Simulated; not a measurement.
TiPt: computed DOS

Space group Pm-3m (No. 221). a = 3.192 Å, b = 3.192 Å, c = 3.192 Å, α = 90.00°, β = 90.00°, γ = 90.00°
| atom | site | symmetry | x | y | z |
| --- | --- | --- | --- | --- | --- |
| Ti | 1b | m-3m | 0.5000 | 0.5000 | 0.5000 |
| Pt | 1a | m-3m | 0.0000 | 0.0000 | 0.0000 |

The runs use the primitive cell with vectors (3.192, 0.000, 0.000), (0.000, 3.192, 0.000), (0.000, 0.000, 3.192) Å, to which the k mesh refers.

It takes space group Pm-3m (No. 221, cubic). The conventional cell has a = 3.192 Å, b = 3.192 Å, c = 3.192 Å, α = 90.00°, β = 90.00°, γ = 90.00°. Around Ti (site symmetry m-3m) lie 8 Pt at 2.76 Å. Pt (site symmetry m-3m) is surrounded by 8 Ti at 2.76 Å.

The geometry is COD entry 1523470, unchecked; take it as a test cell.

No spin–orbit coupling, which matters for the heavy atoms here.

All numbers below come from DFT, PBEsol, all-electron LAPW, scalar-relativistic.

Settings: a Γ-centred 10×10×10 k mesh, Fermi–Dirac smearing of 0.05 eV, basis error target 0.5 meV/atom, no spin polarisation.

Problem. Which of the resolved shells contributes most within 0.3 eV of the Fermi level?

Solution. Ti 3d, with 69 % of all states there; Pt 5d follows with 20 %.

Problem. Where is the centre of the filled Pt 5d states between -14 eV and the top of the filled states?

Solution. -3.70 eV from the Fermi level.

Problem. Tabulate the density of states.

Solution. States per eV and cell, averaged over 0.4 eV, from -8.6 to 2.0 eV, with energies (bin centres) from the Fermi level; empty bins are left out. The partial columns, the largest 3 alone, are projections on Löwdin-orthogonalised atomic shells (those that the program's projection atoms carry: the occupied ones and, for some elements, an empty d or f shell; other empty shells have no column), summed over atoms of an element. Weights on diffuse s and p shells depend on that basis and aren't pure angular character.
| E (eV) | total | Pt 5d | Ti 3d | Pt 6s |
| --- | --- | --- | --- | --- |
| -8.5 | 0.03 | 0.00 | 0.00 | 0.01 |
| -8.1 | 0.11 | 0.00 | 0.00 | 0.05 |
| -7.7 | 0.17 | 0.00 | 0.00 | 0.08 |
| -7.3 | 0.22 | 0.01 | 0.00 | 0.11 |
| -6.9 | 0.31 | 0.02 | 0.01 | 0.15 |
| -6.5 | 0.42 | 0.06 | 0.02 | 0.20 |
| -6.1 | 0.75 | 0.18 | 0.06 | 0.35 |
| -5.7 | 1.53 | 0.63 | 0.25 | 0.47 |
| -5.3 | 1.90 | 1.26 | 0.29 | 0.19 |
| -4.9 | 3.27 | 2.46 | 0.48 | 0.11 |
| -4.5 | 2.95 | 2.41 | 0.36 | 0.05 |
| -4.1 | 4.60 | 3.64 | 0.68 | 0.12 |
| -3.7 | 3.10 | 2.56 | 0.45 | 0.05 |
| -3.3 | 4.37 | 3.61 | 0.48 | 0.15 |
| -2.9 | 2.62 | 2.06 | 0.32 | 0.08 |
| -2.5 | 1.58 | 0.93 | 0.35 | 0.08 |
| -2.1 | 0.96 | 0.39 | 0.31 | 0.06 |
| -1.7 | 0.71 | 0.20 | 0.30 | 0.04 |
| -1.3 | 0.41 | 0.19 | 0.13 | 0.03 |
| -0.9 | 1.07 | 0.56 | 0.34 | 0.11 |
| -0.5 | 1.86 | 0.60 | 0.93 | 0.11 |
| -0.1 | 2.66 | 0.60 | 1.72 | 0.07 |
| 0.3 | 4.23 | 0.65 | 3.23 | 0.06 |
| 0.7 | 4.13 | 0.50 | 3.33 | 0.11 |
| 1.1 | 2.21 | 0.21 | 1.92 | 0.03 |
| 1.5 | 1.87 | 0.17 | 1.62 | 0.02 |
| 1.9 | 4.14 | 0.42 | 3.61 | 0.03 |

The run behind this (2 atoms in its input) took 34 s of wall time on one thread of Arm Neoverse V2, with a peak memory of 0.4 GiB. Launch command: `dft run input.yaml --threads 1 --pin off --max-ram 3072MiB --backend cpu --events-out ev --progress --plain --runs-dir out`. The host was shared, so the time is rough. The program was a development build.
